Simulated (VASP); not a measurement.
# AgCl (Chlorargyrite) (Fm-3m) in VASP: settings compared

AgCl (Chlorargyrite) is run at these levels: PBE, PBEsol, r2SCAN; tasks: single point.

Everything below comes from runs of VASP 6.6.1. Logs are shortened: lines on timing, memory, paths and dates and some standing lists are left out, and cuts for length are marked.

**The experiment to reproduce.**

A printed reference work, data compilation reports, for a bulk crystal of AgCl: band gap 3.249 eV (indirect).

The results are compared with them further down.

### Step 1. The cell of the first run

The structure is cubic, space group Fm-3m (No. 225). Conventional cell: a = 5.546 Å, b = 5.546 Å, c = 5.546 Å, α = 90.00°, β = 90.00°, γ = 90.00°. Within 3.7 Å of Ag (site symmetry m-3m) lie 6 Cl at 2.77 Å. Cl (site symmetry m-3m) has 6 Ag at 2.77 Å within 3.7 Å.

### Step 2. Single point, PBE

Contents of INCAR:

```
ALGO = Normal
EDIFF = 1E-6
ENCUT = 500
GGA = PE
GGA_COMPAT = F
ISIF = 2
ISMEAR = 0
LASPH = T
LCHARG = T
LELF = T
LREAL = F
LVHAR = T
LWAVE = F
NBANDS = 16
NELM = 120
PREC = Accurate
SIGMA = 0.01
```

Contents of KPOINTS:

```
k-points
0
Gamma
  4 4 4
```

Contents of POSCAR:

```
AgCl
1.0
    0.0000000000      2.7731725637      2.7731725637
    2.7731725637      0.0000000000      2.7731725637
    2.7731725637      2.7731725637      0.0000000000
Ag Cl
1 1
Direct
    0.0000000000      0.0000000000      0.0000000000
    0.5000000000      0.5000000000      0.5000000000
```

Potentials or basis: VASP PAW PBE potentials, release 64 (Ag, Cl).

The run is started by

```console
$ cat potpaw_PBE.64/Ag/POTCAR potpaw_PBE.64/Cl/POTCAR > POTCAR
$ mpirun -np 1 vasp_std > vasp.out
```

OUTCAR:

```text
EDIFF = 1E-6
   ENCUT = 500
   GGA = PE
   ISIF = 2
   ISMEAR = 0
   LASPH = T
   LREAL = F
   NELM = 120
   PREC = Accurate

 ion  position               nearest neighbor table
   1  0.000  0.000  0.000-   2 2.77   2 2.77   2 2.77   2 2.77   2 2.77   2 2.77
   2  0.500  0.500  0.500-   1 2.77   1 2.77   1 2.77   1 2.77   1 2.77   1 2.77

  LATTYP: Found a face centered cubic cell.
 ALAT       =     5.5463451274

  Lattice vectors:

 A1 = (   0.0000000000,   2.7731725637,   2.7731725637)
 A2 = (   2.7731725637,   0.0000000000,   2.7731725637)
 A3 = (   2.7731725637,   2.7731725637,   0.0000000000)

Analysis of symmetry for initial positions (statically):
=====================================================================
 Subroutine PRICEL returns:
 Original cell was already a primitive cell.

 Routine SETGRP: Setting up the symmetry group for a
 face centered cubic supercell.

 Subroutine GETGRP returns: Found 48 space group operations
 (whereof 48 operations were pure point group operations)
 out of a pool of 48 trial point group operations.

The static configuration has the point symmetry O_h .

Analysis of symmetry for dynamics (positions and initial velocities):
=====================================================================
 Subroutine PRICEL returns:
 Original cell was already a primitive cell.

 Routine SETGRP: Setting up the symmetry group for a
 face centered cubic supercell.

 Subroutine GETGRP returns: Found 48 space group operations
 (whereof 48 operations were pure point group operations)
 out of a pool of 48 trial point group operations.

The dynamic configuration has the point symmetry O_h .

 Subroutine INISYM returns: Found 48 space group operations
 (whereof 48 operations are pure point group operations),
 and found     1 'primitive' translations

----------------------------------------------------------------------------------------

                                     Primitive cell

  volume of cell :      42.6541

  direct lattice vectors                    reciprocal lattice vectors
     0.000000000  2.773172564  2.773172564    -0.180298913  0.180298913  0.180298913
     2.773172564  0.000000000  2.773172564     0.180298913 -0.180298913  0.180298913
     2.773172564  2.773172564  0.000000000     0.180298913  0.180298913 -0.180298913
[... 63 lines left out ...]
   LSORBIT =      F    spin-orbit coupling
   LASPH  =      T    aspherical Exc in radial PAW
   ENCUT  =  500.0 eV  36.75 Ry    6.06 a.u.   7.15  7.15  7.15*2*pi/ulx,y,z
   NELM   =    120;   NELMIN=  2; NELMDL= -5     # of ELM steps
   EDIFF  = 0.1E-05   stopping-criterion for ELM
   LREAL  =      F    real-space projection
   EDIFFG = 0.1E-04   stopping-criterion for IOM
   NSW    =      0    number of steps for IOM
   IBRION =     -1    ionic relax: 0-MD 1-quasi-New 2-CG
   NFREE  =      0    steps in history (QN), initial steepest desc. (CG)
   ISIF   =      2    stress and relaxation
   ISYM   =      2    0-nonsym 1-usesym 2-fastsym
   POTIM  = 0.5000    time-step for ionic-motion
   TEBEG  =    0.0;   TEEND  =   0.0 temperature during run
   PSTRESS=    0.0 pullay stress
   NELECT =      18.0000    total number of electrons
   NUPDOWN=      -1.0000    fix difference up-down
   EMIN   =  10.00;   EMAX   =-10.00  energy-range for DOS
   EFERMI =   0.00;   METHOD = LEGACY
   ISMEAR =     0;   SIGMA  =   0.01  broadening in eV -4-tet -1-fermi 0-gaus
   EFERMI_NEDOS =   21; number of points for ismear=-14 and -15
   IALGO  =     38    algorithm
   IMIX   =      4    mixing-type and parameters
     AMIX     =   0.40;   BMIX     =  1.00
     AMIX_MAG =   1.60;   BMIX_MAG =  1.00
  volume/ion in A,a.u.               =      21.33       143.92
  Fermi-wavevector in a.u.,A,eV,Ry     =   1.227945  2.320479 20.515517  1.507848
  Thomas-Fermi vector in A             =   2.362889
   LORBIT       =      0    0 simple, 1 ext, 2 COOP (PROOUT), +10 PAW based schemes
   GGA     = PE    functional components
   LHFCALC =     F    Hartree Fock is set to
   AEXX    =    0.0000 exact exchange contribution
   IVDW    =     0    specifies the selected vdW correction
   LEPSILON=     F    determine dielectric tensor
   LRPA    =     F    only Hartree local field effects (RPA)
 non-spin polarized calculation
 Gauss-broadening in eV      SIGMA  =   0.01
  energy-cutoff  :      500.00
  volume of cell :       42.65
 maximum number of plane-waves:      1106
 NGX is ok and might be reduce to    30
   NGX = 15   NGY = 15   NGZ = 15

 number of electron      18.0000005 magnetization

 Free energy of the ion-electron system (eV)
  ---------------------------------------------------
  ext. energy  EPLUGINS =         0.00000000
  ---------------------------------------------------
  free energy    TOTEN  =        -5.38206154 eV

  energy without entropy =       -5.38206154  energy(sigma->0) =       -5.38206154

 E-fermi :   3.8909     XC(G=0):  -9.9619

 val. band max:        3.8249286640   @ k =   0.5000   0.0000   0.0000
 cond. band min:       4.7298406755   @ k =   0.0000   0.0000   0.0000
 fundamental gap:      0.9049120115
 Fermi energy:         3.8909440644

 k-point     1 :       0.0000    0.0000    0.0000
  band No.  band energies     occupation
      1     -11.3189      2.00000
      2       1.3801      2.00000
      3       1.3801      2.00000
      4       1.3801      2.00000
      5       1.4219      2.00000
      6       1.4219      2.00000
[... 129 lines left out ...]
      3      -0.1631      2.00000
      4      -0.1631      2.00000
      5       1.8331      2.00000
      6       1.8331      2.00000
[... 8 lines left out ...]
     15      17.3498      0.00000
     16      18.9571      0.00000

------------------------ aborting loop because EDIFF is reached ----------------------------------------

  FORCE on cell =-STRESS in cart. coord.  units (eV):
  Direction    XX          YY          ZZ          XY          YZ          ZX
  --------------------------------------------------------------------------------------
  -------------------------------------------------------------------------------------
  Total        0.4356336      0.4356336      0.4356336      0.0000000      0.0000000     -0.0000000
  in kB       16.3633137     16.3633137     16.3633137      0.0000000      0.0000000     -0.0000000
  external PRESSURE =      16.3633137 kB  Pullay stress =       0.0000000 kB

 VOLUME and BASIS-vectors are now :
 -----------------------------------------------------------------------------
  energy-cutoff  :      500.00
  volume of cell :       42.65
      direct lattice vectors                 reciprocal lattice vectors
     0.000000000  2.773172564  2.773172564    -0.180298913  0.180298913  0.180298913
     2.773172564  0.000000000  2.773172564     0.180298913 -0.180298913  0.180298913
     2.773172564  2.773172564  0.000000000     0.180298913  0.180298913 -0.180298913

 POSITION                                       TOTAL-FORCE (eV/Angst)
 -----------------------------------------------------------------------------------
      0.00000      0.00000      0.00000        -0.000000      0.000000      0.000000
      2.77317      2.77317      2.77317         0.000000     -0.000000     -0.000000
 -----------------------------------------------------------------------------------
    total drift:                               -0.000000      0.000000      0.000000

  FREE ENERGIE OF THE ION-ELECTRON SYSTEM (eV)
  ---------------------------------------------------
  free  energy   TOTEN  =        -5.3820615418 eV

  energy  without entropy=       -5.3820615418  energy(sigma->0) =       -5.38206154
```

stdout:

```text
POSCAR found type information on POSCAR AgCl
 POSCAR found :  2 types and       2 ions
 scaLAPACK will be used
 LDA part: xc-table for (Slater+PW92), standard interpolation
 POSCAR, INCAR and KPOINTS ok, starting setup
 FFT: planning ... GRIDC
 FFT: planning ... GRID_SOFT
 FFT: planning ... GRID
 WAVECAR not read
 entering main loop
```

It took 4.4 s on 1 thread of Intel Xeon 6975P-C (Granite Rapids), shared host; peak memory 0.16 GiB.

Results:

* Free energy: -5.3821 eV
* Pressure: 1.6 GPa
* Band gap on the k mesh: 0.90 eV, indirect (least direct gap 3.22 eV)

Caveat: the k points lie up to 0.49 Å⁻¹ apart.

(Continued in part 2 of 2.)
